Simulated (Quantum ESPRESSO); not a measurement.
PbO2: equation of state with LDA

The system is PbO2.

```
Pb O
1.0
     0.00000    2.70199    2.70199
     2.70199    0.00000    2.70199
     2.70199    2.70199    0.00000
Pb O
1 2
Cartesian
  0.0000 0.0000 0.0000
  4.0530 4.0530 4.0530
  1.3510 1.3510 1.3510
```

The cell comes from a database or a generator and needn't be the stable form of this composition.

| Property | Result |
| --- | --- |
| Program | Quantum ESPRESSO 7.5 |
| Task | equation of state |
| Functional | LDA |
| Potentials or basis | GBRV 1.5 LDA |
| Cutoff | 612 eV |
| Density cutoff | 4898 eV |
| k mesh | 9 × 9 × 9 |
| Occupations | fermi-dirac, width 0.05 eV |
| Spin | no spin polarisation |

```yaml
Equilibrium_volume: "12.24 Å³/atom (rough: see the caveat)"
Bulk_modulus: 171 GPa (rough)
```

Energy against volume, from the lowest point:
```
volume (Å³/atom)  energy (meV/atom)
          12.362               0.00
          12.625               5.34
          12.888              15.64
          13.151              30.36
          13.414              48.93
          13.677              70.89
          13.940              95.79
```

All runs of the series together: 70 s on 2 threads of Intel(R) Xeon(R) Platinum 8375C CPU @ 2.90GHz (Ice Lake) (shared host).

Caveat: the minimum lies near or beyond the end of the volumes run. The run has no spin-orbit coupling, so splittings on Pb are missing.
